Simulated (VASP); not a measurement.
# ZnGaAsSe (R3m) in VASP: single point with PBEsol

Aim: the single point of ZnGaAsSe with PBEsol.

Everything below comes from runs of VASP 6.6.1. Logs are shortened: lines on timing, memory, paths and dates and some standing lists are left out, and cuts for length are marked.

**1. Starting point**

Symmetry: R3m, No. 160, trigonal system. The conventional cell has a = 4.058 Å, b = 4.058 Å, c = 19.922 Å, α = 90.00°, β = 90.00°, γ = 120.00°. Zn (site symmetry 3m) is surrounded by 1 As at 2.46 Å and 3 Se at 2.50 Å. Ga (site symmetry 3m) is surrounded by 3 As at 2.47 Å and 1 Se at 2.51 Å. Around As (site symmetry 3m) lie 1 Zn at 2.46 Å and 3 Ga at 2.47 Å. Around Se (site symmetry 3m) lie 3 Zn at 2.50 Å and 1 Ga at 2.51 Å.

The cell comes from a database or a generator and needn't be the stable form of this composition.

**2. Single point, PBEsol**

INCAR reads:

```
PREC = Accurate ; ENCUT = 520
EDIFF = 1E-6 ; ISMEAR = 0
SIGMA = 0.1 ; LREAL = False
LASPH = True ; NELM = 100
ALGO = Normal ; ISIF = 2
LWAVE = False ; LCHARG = False
GGA = PS ; NBANDS = 26
```

KPOINTS reads:

```
regular mesh
0
Gamma
  6 6 6
```

POSCAR reads:

```
ZnGaAsSe
1.0
    2.0287835702      1.1713187404      6.6406380863
   -2.0287835702      1.1713187404      6.6406380863
    0.0000000000     -2.3426374808      6.6406380863
Zn Ga As Se
1 1 1 1
Direct
    0.0018730000      0.0018730000      0.0018730000
    0.4983980000      0.4983980000      0.4983980000
    0.1254560000      0.1254560000      0.1254560000
    0.6242740000      0.6242740000      0.6242740000
```

Potentials or basis: VASP PAW PBE potentials, release 64 (Zn, Ga_d, As, Se).

Run with:

```bash
$ cat potpaw_PBE.64/Zn/POTCAR potpaw_PBE.64/Ga_d/POTCAR potpaw_PBE.64/As/POTCAR potpaw_PBE.64/Se/POTCAR > POTCAR
$ mpirun -np 1 vasp_std > vasp.out
```

OUTCAR:

```text
PREC = Accurate
   ENCUT = 520
   EDIFF = 1E-6
   ISMEAR = 0
   LREAL = False
   LASPH = True
   NELM = 100
   ISIF = 2
   GGA = PS

 ion  position               nearest neighbor table
   1  0.002  0.002  0.002-   3 2.46   4 2.50   4 2.50   4 2.50
   2  0.498  0.498  0.498-   3 2.47   3 2.47   3 2.47   4 2.51
   3  0.125  0.125  0.125-   1 2.46   2 2.47   2 2.47   2 2.47
   4  0.624  0.624  0.624-   1 2.50   1 2.50   1 2.50   2 2.51

  LATTYP: Found a trigonal (rhomboedric) cell.
 ALAT       =     7.0417344852
 COS(alpha) =     0.8339869828

  Lattice vectors:

 A1 = (   2.0287835702,   1.1713187404,   6.6406380863)
 A2 = (  -2.0287835702,   1.1713187404,   6.6406380863)
 A3 = (   0.0000000000,  -2.3426374808,   6.6406380863)

Analysis of symmetry for initial positions (statically):
=====================================================================
 Subroutine PRICEL returns:
 Original cell was already a primitive cell.

 Routine SETGRP: Setting up the symmetry group for a
 trigonal (rhombohedral) supercell.

 Subroutine GETGRP returns: Found  6 space group operations
 (whereof  6 operations were pure point group operations)
 out of a pool of 12 trial point group operations.

The static configuration has the point symmetry C_3v.

Analysis of symmetry for dynamics (positions and initial velocities):
=====================================================================
 Subroutine PRICEL returns:
 Original cell was already a primitive cell.

 Routine SETGRP: Setting up the symmetry group for a
 trigonal (rhombohedral) supercell.

 Subroutine GETGRP returns: Found  6 space group operations
 (whereof  6 operations were pure point group operations)
 out of a pool of 12 trial point group operations.

The dynamic configuration has the point symmetry C_3v.

 Subroutine INISYM returns: Found  6 space group operations
 (whereof  6 operations are pure point group operations),
 and found     1 'primitive' translations

----------------------------------------------------------------------------------------

                                     Primitive cell

  volume of cell :      94.6830

  direct lattice vectors                    reciprocal lattice vectors
     2.028783570  1.171318740  6.640638086     0.246453100  0.142289764  0.050195980
    -2.028783570  1.171318740  6.640638086    -0.246453100  0.142289764  0.050195980
     0.000000000 -2.342637481  6.640638086     0.000000000 -0.284579527  0.050195980

  length of vectors
     7.041734485  7.041734485  7.041734485     0.288972566  0.288972566  0.288972566

  position of ions in fractional coordinates (direct lattice)
     0.001873000  0.001873000  0.001873000
     0.498398000  0.498398000  0.498398000
     0.125456000  0.125456000  0.125456000
     0.624274000  0.624274000  0.624274000

  ion indices of the primitive-cell ions
   primitive index   ion index
                 1           1
                 2           2
                 3           3
                 4           4

----------------------------------------------------------------------------------------

 KPOINTS: regular mesh

Automatic generation of k-mesh.
 Grid dimensions read from file:
 generate k-points for:    6    6    6

 Generating k-lattice:

  Cartesian coordinates                     Fractional coordinates (reciprocal lattice)
     0.041075517  0.023714961  0.008365997     0.166666667  0.000000000 -0.000000000
    -0.041075517  0.023714961  0.008365997     0.000000000  0.166666667 -0.000000000
     0.000000000 -0.047429921  0.008365997    -0.000000000 -0.000000000  0.166666667

  Length of vectors
     0.048162094  0.048162094  0.048162094

  Shift w.r.t. Gamma in fractional coordinates (k-lattice)
     0.000000000  0.000000000  0.000000000

 Subroutine IBZKPT returns following result:
 ===========================================

 Found     32 irreducible k-points:

 Following reciprocal coordinates:
            Coordinates               Weight
  0.000000  0.000000  0.000000      1.000000
  0.166667  0.000000  0.000000      6.000000
  0.333333  0.000000  0.000000      6.000000
  0.500000  0.000000  0.000000      3.000000
  0.166667  0.166667  0.000000      6.000000
  0.333333  0.166667  0.000000     12.000000
[... 16 lines left out ...]
  0.500000  0.500000  0.166667      6.000000
 -0.333333  0.500000  0.166667     12.000000
 [... further k-points ...]
   k-points           NKPTS =     32   k-points in BZ     NKDIM =     32   number of bands    NBANDS=     26
   number of dos      NEDOS =    301   number of ions     NIONS =      4
   total plane-waves  NPLWV = 157464
   dimension x,y,z NGX =    54 NGY =   54 NGZ =   54
   dimension x,y,z NGXF=   108 NGYF=  108 NGZF=  108
   ions per type =               1   1   1   1
   NGX,Y,Z   is equivalent  to a cutoff of  12.75, 12.75, 12.75 a.u.
   NGXF,Y,Z  is equivalent  to a cutoff of  25.50, 25.50, 25.50 a.u.
 SYSTEM =  unknown system
   PREC   = accura    normal or accurate (medium, high low for compatibility)
   ISTART =      0    job   : 0-new  1-cont  2-samecut
   ICHARG =      2    charge: 1-file 2-atom 10-const
   ISPIN  =      1    spin polarized calculation?
   LNONCOLLINEAR =      F non collinear calculations
   LSORBIT =      F    spin-orbit coupling
   LASPH  =      T    aspherical Exc in radial PAW
   ENCUT  =  520.0 eV  38.22 Ry    6.18 a.u.  13.09 13.09 13.09*2*pi/ulx,y,z
   NELM   =    100;   NELMIN=  2; NELMDL= -5     # of ELM steps
   EDIFF  = 0.1E-05   stopping-criterion for ELM
   LREAL  =      F    real-space projection
   EDIFFG = 0.1E-04   stopping-criterion for IOM
   NSW    =      0    number of steps for IOM
   IBRION =     -1    ionic relax: 0-MD 1-quasi-New 2-CG
   NFREE  =      0    steps in history (QN), initial steepest desc. (CG)
   ISIF   =      2    stress and relaxation
   ISYM   =      2    0-nonsym 1-usesym 2-fastsym
   POTIM  = 0.5000    time-step for ionic-motion
   TEBEG  =    0.0;   TEEND  =   0.0 temperature during run
   PSTRESS=    0.0 pullay stress
   NELECT =      36.0000    total number of electrons
   NUPDOWN=      -1.0000    fix difference up-down
   EMIN   =  10.00;   EMAX   =-10.00  energy-range for DOS
   EFERMI =   0.00;   METHOD = LEGACY
   ISMEAR =     0;   SIGMA  =   0.10  broadening in eV -4-tet -1-fermi 0-gaus
   EFERMI_NEDOS =   21; number of points for ismear=-14 and -15
   IALGO  =     38    algorithm
   IMIX   =      4    mixing-type and parameters
     AMIX     =   0.40;   BMIX     =  1.00
     AMIX_MAG =   1.60;   BMIX_MAG =  1.00
  volume/ion in A,a.u.               =      23.67       159.74
  Fermi-wavevector in a.u.,A,eV,Ry     =   1.186001  2.241217 19.137931  1.406598
  Thomas-Fermi vector in A             =   2.322183
   LORBIT       =      0    0 simple, 1 ext, 2 COOP (PROOUT), +10 PAW based schemes
   GGA     = PS    functional components
   LHFCALC =     F    Hartree Fock is set to
   AEXX    =    0.0000 exact exchange contribution
   IVDW    =     0    specifies the selected vdW correction
   LEPSILON=     F    determine dielectric tensor
   LRPA    =     F    only Hartree local field effects (RPA)
 non-spin polarized calculation
 Gauss-broadening in eV      SIGMA  =   0.10
  energy-cutoff  :      520.00
  volume of cell :       94.68
 maximum number of plane-waves:      2576
 NGX is ok and might be reduce to    54
   NGX = 27   NGY = 27   NGZ = 27

 number of electron      36.0000005 magnetization

 Free energy of the ion-electron system (eV)
  ---------------------------------------------------
  ext. energy  EPLUGINS =         0.00000000
  ---------------------------------------------------
  free energy    TOTEN  =       -15.72908969 eV

  energy without entropy =      -15.72908600  energy(sigma->0) =      -15.72908784

 E-fermi :   2.6162     XC(G=0):  -9.4586

 val. band max:        2.3781856908   @ k =   0.0000   0.0000   0.0000
 cond. band min:       2.8395312557   @ k =   0.0000   0.0000   0.0000
 fundamental gap:      0.4613455649
 Fermi energy:         2.6162411845

 k-point     1 :       0.0000    0.0000    0.0000
  band No.  band energies     occupation
      1     -12.2268      2.00000
      2     -12.1140      2.00000
      3     -12.1140      2.00000
      4     -12.0641      2.00000
      5     -12.0641      2.00000
      6     -10.9399      2.00000
[... 18 lines left out ...]
     25       7.9740      0.00000
     26      10.3321      0.00000

 k-point     2 :       0.1667    0.0000    0.0000
  band No.  band energies     occupation
      1     -12.2189      2.00000
      2     -12.1283      2.00000
      3     -12.1099      2.00000
      4     -12.0664      2.00000
      5     -12.0613      2.00000
      6     -10.7987      2.00000
[... 18 lines left out ...]
     25       8.6791      0.00000
     26      10.3588      0.00000

 k-point     3 :       0.3333    0.0000    0.0000
  band No.  band energies     occupation
      1     -12.2051      2.00000
      2     -12.1530      2.00000
      3     -12.1040      2.00000
      4     -12.0715      2.00000
      5     -12.0534      2.00000
      6     -10.4930      2.00000
[... 18 lines left out ...]
     25      10.0046      0.00000
     26      10.0736      0.00000

 k-point     4 :       0.5000    0.0000    0.0000
  band No.  band energies     occupation
      1     -12.2000      2.00000
      2     -12.1628      2.00000
      3     -12.1022      2.00000
      4     -12.0740      2.00000
      5     -12.0483      2.00000
      6     -10.3257      2.00000
[... 18 lines left out ...]
     25       9.5122      0.00000
     26       9.9754      0.00000
[... 496 lines left out ...]
      1     -12.1944      2.00000
      2     -12.1660      2.00000
      3     -12.1043      2.00000
      4     -12.0701      2.00000
      5     -12.0524      2.00000
      6     -10.3370      2.00000
[... 18 lines left out ...]
     25       9.8054      0.00000
     26      10.1452      0.00000

 k-point    23 :       0.5000    0.5000    0.1667
  band No.  band energies     occupation
      1     -12.2055      2.00000
      2     -12.1524      2.00000
      3     -12.1040      2.00000
      4     -12.0713      2.00000
      5     -12.0534      2.00000
      6     -10.4709      2.00000
[... 18 lines left out ...]
     25      10.3424      0.00000
     26      11.0431      0.00000

 k-point    24 :      -0.3333    0.5000    0.1667
  band No.  band energies     occupation
      1     -12.1955      2.00000
      2     -12.1645      2.00000
      3     -12.1043      2.00000
      4     -12.0702      2.00000
      5     -12.0524      2.00000
      6     -10.3271      2.00000
[... 18 lines left out ...]
     25      10.1971      0.00000
     26      10.8577      0.00000

 [... further k-points ...]

------------------------ aborting loop because EDIFF is reached ----------------------------------------

  FORCE on cell =-STRESS in cart. coord.  units (eV):
  Direction    XX          YY          ZZ          XY          YZ          ZX
  --------------------------------------------------------------------------------------
  -------------------------------------------------------------------------------------
  Total       -1.6179570     -1.6179570     -1.6021358      0.0000000     -0.0000000      0.0000000
  in kB      -27.3782495    -27.3782495    -27.1105313      0.0000000     -0.0000000      0.0000000
  external PRESSURE =     -27.2890101 kB  Pullay stress =       0.0000000 kB

 VOLUME and BASIS-vectors are now :
 -----------------------------------------------------------------------------
  energy-cutoff  :      520.00
  volume of cell :       94.68
      direct lattice vectors                 reciprocal lattice vectors
     2.028783570  1.171318740  6.640638086     0.246453100  0.142289764  0.050195980
    -2.028783570  1.171318740  6.640638086    -0.246453100  0.142289764  0.050195980
     0.000000000 -2.342637481  6.640638086     0.000000000 -0.284579527  0.050195980

 POSITION                                       TOTAL-FORCE (eV/Angst)
 -----------------------------------------------------------------------------------
      0.00000      0.00000      0.03731         0.000000     -0.000000      0.028024
      0.00000      0.00000      9.92904         0.000000      0.000000     -0.000466
      0.00000      0.00000      2.49932         0.000000      0.000000     -0.016414
      0.00000      0.00000     12.43673         0.000000      0.000000     -0.011144
 -----------------------------------------------------------------------------------
    total drift:                                0.000000     -0.000000      0.000498

  FREE ENERGIE OF THE ION-ELECTRON SYSTEM (eV)
  ---------------------------------------------------
  free  energy   TOTEN  =       -15.7290896884 eV

  energy  without entropy=      -15.7290859968  energy(sigma->0) =      -15.72908784
```

Wall time 2.3 min (1 thread of Intel Xeon 6975P-C (Granite Rapids), shared host); peak memory 0.46 GiB.

Results:

* Free energy: -15.7291 eV
* Pressure: -2.7 GPa
* Largest force: 0.028 eV/Å
* Band gap on the k mesh: 0.46 eV, direct

Forces on the atoms (eV/Å):
```
Zn   0.000  0.000  0.028
Ga   0.000  0.000  0.000
As   0.000  0.000 -0.016
Se   0.000  0.000 -0.011
```

Levels at points of the mesh, in eV from the valence-band top:
```tsv
k point	band 14	band 15	band 16	band 17	band 18	band 19	band 20	band 21	band 22	band 23
(0.00, 0.00, 0.00)	-1.20	-1.20	-0.13	0.00	0.00	0.46	1.47	4.35	4.35	4.48
(0.50, 0.00, 0.00)	-4.92	-3.22	-2.36	-2.05	-1.61	2.28	3.23	4.15	5.35	6.38
(0.50, 0.50, 0.00)	-5.30	-2.61	-2.45	-1.04	-0.84	1.27	2.01	2.57	5.27	5.32
(0.50, 0.50, 0.50)	-3.46	-1.04	-1.04	-0.29	-0.29	1.35	2.26	4.72	4.72	5.65
```

Caveat: the PAW data sets were made with another functional, which shifts forces and pressure a little.
